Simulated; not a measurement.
## NaBH4 — field gradients at the nuclei

The cell is a computed structure from the Materials Project (it need not be an observed phase), whose atoms a relaxation with PBE at fixed cell left in place.

```cif
data_NaBH4
_symmetry_space_group_name_H-M 'P-43m'
_symmetry_Int_Tables_number 215
_cell_length_a 6.0719
_cell_length_b 6.0719
_cell_length_c 6.0719
_cell_angle_alpha 90.000
_cell_angle_beta 90.000
_cell_angle_gamma 90.000
loop_
_atom_site_label
_atom_site_type_symbol
_atom_site_symmetry_multiplicity
_atom_site_Wyckoff_symbol
_atom_site_fract_x
_atom_site_fract_y
_atom_site_fract_z
Na1 Na 1 a 0.0000 0.0000 0.0000
Na2 Na 3 c 0.0000 0.5000 0.5000
B5 B 1 b 0.5000 0.5000 0.5000
B6 B 3 d 0.0000 0.5000 0.0000
H9 H 4 e 0.3833 0.3833 0.6167
H13 H 12 i 0.6164 0.1164 0.8836
```

One atom of each set is listed.

Level of theory: DFT, PBE, plane waves and PAW, scalar-relativistic, 420 eV cutoff, Γ-centred 5×5×5 k-points, Fermi–Dirac smearing 0.02 eV.

V_zz is the principal component of the electric field gradient with the largest magnitude, η = (V_xx − V_yy)/V_zz and C_Q = eQV_zz/h.

²³Na: I = 3/2, Q = 104.0 mb; B-11: I = 3/2, Q = 40.59 mb; ²H: I = 1, Q = 2.858 mb. Q values from Pyykkö, Mol. Phys. 116, 1328 (2018).

Question: Which values are expected at the nuclei?

Answer: 

```csv
site,atoms,first shell,"V_xx, V_yy, V_zz (10²¹ V/m²)",η,C_Q (MHz)
Na1,1,12 H at 2.53 Å,"0.00, 0.00, 0.00",–,0
Na2,3,12 H at 2.53 Å,"-0.017, -0.017, 0.033",0.00,0.083
B5,1,4 H at 1.23 Å,"0.00, 0.00, 0.00",–,0
B6,3,4 H at 1.22 Å,"0.00, 0.00, 0.00",–,≈0
H9,4,1 B at 1.23 Å,"-0.87, -0.87, 1.75",0.00,0.121
H13,12,1 B at 1.22 Å,"-0.88, -0.88, 1.76",0.00,0.122
```

An axis of threefold or higher order runs through Na2 and H9, so V_zz lies along it and η is zero. Na1 and B5 sit on a cubic site, where every gradient vanishes. At H13 V_zz points along its bond to B (within 1°).

The lattice is static: at room temperature BH₄ may turn and average the couplings of its hydrogen.

The relaxation (2 steps) took 23 s of wall time (23 s of CPU time) and 0.46 GiB at its peak, on 1 thread of Arm Neoverse V1 (aarch64; 8 cores open to the job, memory cap 2.5 GiB, no GPU), a shared host with a load of 0.8 a core.
